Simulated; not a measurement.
## ZrC: the effect of functional

The system is ZrC.

```
CELL_PARAMETERS angstrom
0.00000 2.34913 2.34913
2.34913 0.00000 2.34913
2.34913 2.34913 0.00000
ATOMIC_POSITIONS crystal
Zr 0.50000 0.50000 0.50000
C 0.00000 0.00000 0.00000
```

The cell isn't the ideal one: volume scaled by 0.98.

Alike in all runs:

```yaml
Program: an electronic-structure code
Task: single point
Potentials_or_basis: all-electron LAPW, scalar-relativistic
Basis_error_allowed: 0.001 eV/atom
k_mesh: 10 × 10 × 10
Occupations: fermi-dirac, width 0.05 eV
Spin: no spin polarisation
```

Q: One run gave: pressure -8.3 GPa. Which functional did it use?
A. PBEsol
B. LDA
C. r2SCAN

A: B.

```tsv
functional	cutoff	pressure (GPa)
LDA	256 eV (chosen from the basis error)	-8.3
PBEsol	257 eV (chosen from the basis error)	-4.2
r2SCAN	257 eV (chosen from the basis error)	2.0
```

Time and hardware: 3 timed runs behind this (inputs of 2 atoms) needed 13 to 19 s of wall time each, on one thread of AMD EPYC 7R43 (Zen 3). The hosts were shared with other jobs. The program was a development build.
